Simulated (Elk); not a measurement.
An Elk run on ErAs with settings drawn from a wide range, so not all are converged; totals and levels move with the basis, and no second program has checked them. Computed with DFT, Wu-Cohen GGA, all-electron APW+lo, Dirac cores, scalar-relativistic bands (Elk 11.2.3 with local patches). Elk's input is in atomic units.

Command: `OMP_NUM_THREADS=1 elk` The run took 0.02 s on 1 thread of Intel(R) Xeon(R) Platinum 8488C (Sapphire Rapids) (shared host), peak memory 0.03 GiB.

```
tasks
  0
  110
  115
  15
  10

xctype
  26

rgkmax
  8.5

gmaxvr
  16

lmaxapw
  9

lmaxo
  6

lmaxi
  2

nrmtscf
  1

nempty
  8

epspot
  1e-06

epsengy
  0.0001

maxscl
  60

swidth
  0.002

stype
  0

lradstp
  4

mixtype
  3

hmaxvr
  6

reducebf
  0.5

spinpol
  .true.

tforce
  .false.

sppath
  './'

avec
  0.00000000000 5.43158263258 5.43158263258
  5.43158263258 0.00000000000 5.43158263258
  5.43158263258 5.43158263258 0.00000000000

atoms
  2
  'Er.in'
  1
  0.500000000000 0.500000000000 0.500000000000   0.000 0.000 -0.200
  'As.in'
  1
  0.000000000000 0.000000000000 0.000000000000   0.000 0.000 0.000

ngridk
  10 10 10

wplot
  120 100 1
  -0.55 0.3
```

Muffin-tin radii in the species files: Er 2.70, As 2.31 bohr.

Structure from Materials Project entry mp-1688 (possibly hypothetical), not relaxed further.

**Question.** What does the run give?

**Answer.** It refused before any iteration.
```
Error(init0): requested spin-polarised run with spin-unpolarised
 exchange-correlation functional
```
